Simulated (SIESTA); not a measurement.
**K2Te under changes of volume**

One of the cells (45.145 Å³/atom); the others are scaled copies at fixed shape and fractional positions:

```
Te K
1.0
     0.00000    4.07600    4.07600
     4.07600    0.00000    4.07600
     4.07600    4.07600    0.00000
Te K
1 2
Direct
  0.00000 0.00000 0.00000
  0.75000 0.75000 0.75000
  0.25000 0.25000 0.25000
```

```yaml
Program: SIESTA 5.4.2
Functional: PBEsol
Potentials_or_basis: PseudoDojo 0.4 standard (PBEsol files)
Basis: DZP (energy shift 0.003 Ry; two zetas on semicore shells; d shell added on K)
Grid_cutoff: 800 Ry
Energy_shift: 0.003 Ry
k_mesh: 6 × 6 × 6
Occupations: fermi-dirac, width 0.05 eV
Spin: no spin polarisation
```

```csv
volume (Å³/atom),energy over the lowest point (meV/atom),pressure (GPa),gap on the mesh (eV)
42.436,4.01,0.7,2.31
43.339,0.99,0.3,2.26
44.242,0.00,0.0,2.21
45.145,0.94,-0.3,2.16
46.048,3.32,-0.6,2.12
46.951,7.18,-0.8,2.07
47.854,?,?,?
```

Q: What does the run at 47.854 Å³/atom give?

A: Energy over the lowest point 12.27 meV/atom; pressure -1.0 GPa; gap on the mesh 2.03 eV.

Worked out: A Birch-Murnaghan fit of order 3 (a polynomial in V^(-2/3)) to the other rows has its minimum at 44.24 Å³/atom with B0 = V·E''(V) = 15.8 GPa and B' = 5.7. It gives 12.20 meV/atom at 47.854 Å³/atom, against the run's 12.27, and -dE/dV = -1.0 GPa, against -1.0. A straight line through the other rows of the gap, of slope -2.36 eV per unit of ln V, extrapolates to 2.03 eV, against the run's 2.03.

Energies are extrapolated to zero smearing.

Caveats: spin-orbit coupling is left out, which moves the levels of the heavy elements; the basis of atomic orbitals isn't converged, which shifts pressures, moduli and gaps.

A mesh can miss the band edges.

Time and hardware: 7 timed runs behind this (PBEsol single point; inputs of 3 atoms) took 41 to 53 s of wall time each (median 45 s), on one thread of Intel Xeon 6975P-C (Granite Rapids). Launch command of the longest: `siesta < K2Te.fdf > K2Te.out 2>&1`. The hosts were shared with other jobs, which can slow a run.
